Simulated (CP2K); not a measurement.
## TaW under changes of volume

One of the cells (16.837 Å³/atom); the others are scaled copies at fixed shape and fractional positions:

```
CELL_PARAMETERS angstrom
2.81563 0.00000 0.00000
-0.96495 2.64512 0.00000
0.00000 0.00000 4.52140
ATOMIC_POSITIONS crystal
W 0.50000 0.50000 0.50000
Ta 0.00000 0.00000 0.00000
```

The cell comes from a database or a generator and needn't be the stable form of this composition.

* Program: CP2K 2026.2
* Functional: PBEsol
* Potentials or basis: POTENTIAL_UZH W GTH-PBE-q14, Ta GTH-PBE-q13; TZVP-MOLOPT-PBE-GTH basis
* Density cutoff: 6123 eV
* k mesh: 10 × 10 × 6
* Occupations: fermi-dirac, width 0.05 eV
* Spin: no spin polarisation

| volume (Å³/atom) | energy over the lowest point (meV/atom) | pressure (GPa) |
| --- | --- | --- |
| 15.827 | 24.18 | 11.9 |
| 16.163 | ? | ? |
| 16.500 | 0.00 | 0.0 |
| 16.837 | 5.51 | -5.1 |
| 17.174 | 21.17 | -9.7 |
| 17.510 | 46.00 | -13.8 |
| 17.847 | 79.11 | -17.6 |

Task: What does the run at 16.163 Å³/atom give?

Result: Energy over the lowest point 5.80 meV/atom; pressure 5.7 GPa.

Worked out: A Birch-Murnaghan fit of order 3 (a polynomial in V^(-2/3)) to the other rows has its minimum at 16.50 Å³/atom with B0 = V·E''(V) = 263 GPa and B' = 4.1 at fixed shape and positions, which overstates the stiffness. It gives 5.83 meV/atom at 16.163 Å³/atom, against the run's 5.80, and -dE/dV = 5.7 GPa, against 5.7.

Energies are extrapolated to zero smearing.

Caveats: the potentials were made for another functional, which shifts forces and pressure; the basis of atomic orbitals isn't converged, which shifts pressures, moduli and gaps.

Time and hardware: 7 timed runs behind this (PBEsol single point; inputs of 2 atoms) needed 2 to 2.8 min of wall time each (median 2.7 min), on one thread of Arm Neoverse V1. Launch command: `OMP_NUM_THREADS=1 cp2k.psmp -i taw_eos.inp -o taw_eos.out`. The hosts were shared with other jobs.
